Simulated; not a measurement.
BaCoSO:

```
CELL_PARAMETERS angstrom
2.01771 -6.45690 0.00000
2.01771 6.45690 0.00000
0.00000 0.00000 6.17954
ATOMIC_POSITIONS crystal
Ba 0.38638 0.61362 0.75000
Ba 0.61362 0.38638 0.25000
Co 0.09436 0.90564 0.75000
Co 0.90564 0.09436 0.25000
S 0.69043 0.30957 0.75000
S 0.30957 0.69043 0.25000
O 0.00000 0.00000 0.00000
O 0.00000 0.00000 0.50000
```

The cell is a database's computed one.

Alike in all runs: program unnamed; functional PBE; potentials or basis built-in PAW; cutoff 420 eV (not typed: the program's choice for these potentials); k mesh 7 × 7 × 5; occupations fermi-dirac, width 0.05 eV.

The same cell was started in several ways:

```csv
start,free energy over the lowest (meV/atom),net moment (μB),site or absolute moments (μB),gap
"collinear spin, ferrimagnetic start of up to 2 μB",0.0,0.00,"Ba +0.00, -0.00; Co +2.06, -2.06; S +0.10, -0.10; O -0.00",0.22 eV
"collinear spin, antiferromagnetic start of up to 2 μB",0.0,0.00,"Ba +0.00, -0.00; Co +2.06, -2.06; S +0.10, -0.10; O +0.00",0.22 eV
no spin polarisation,144.3,-,-,none (metal or under the smearing width)
"collinear spin, random start of up to 2.04 μB",0.0,0.00,"Ba +0.00, -0.00; Co +2.06, -2.06; S +0.10, -0.10; O -0.00",0.22 eV
"collinear spin, ferromagnetic start of up to 2 μB",19.3,6.00,Ba +0.00; Co +2.23; S +0.15; O +0.28,none (metal or under the smearing width)
```

The spin-polarised runs without a constraint all converged, yet they end up to 19 meV/atom apart: a converged run can sit in a state that isn't the lowest. Allowing spin polarisation gains 144 meV/atom. A still lower state may exist.

Caveats: odd divisions of the mesh miss points on the zone boundary, where band edges often lie, so the gap on the mesh can be too wide (some runs); spin-orbit coupling is left out, which moves the levels of the heavy elements (some runs); semilocal functionals often make such compounds metallic where correlation or magnetic order opens a gap, which also shifts bond lengths (some runs); the starting moments weren't kept (some runs); the magnetic or orbital state may not be the lowest (some runs); forces of over 1 eV/Å show positions far from the minimum, so gaps and moduli don't describe the material at rest (some runs).

Run times: 5 timed runs behind this (PBE single point; inputs of 8 atoms) took 7.9 to 65 s of wall time each (median 36 s), on 4 threads of Arm Neoverse V2. Launch command: `dft run input.yaml --threads 4 --pin off --max-ram 11264MiB --backend cpu --events-out ev --progress --plain --runs-dir out`. The hosts were shared with other jobs. The program was a development build.
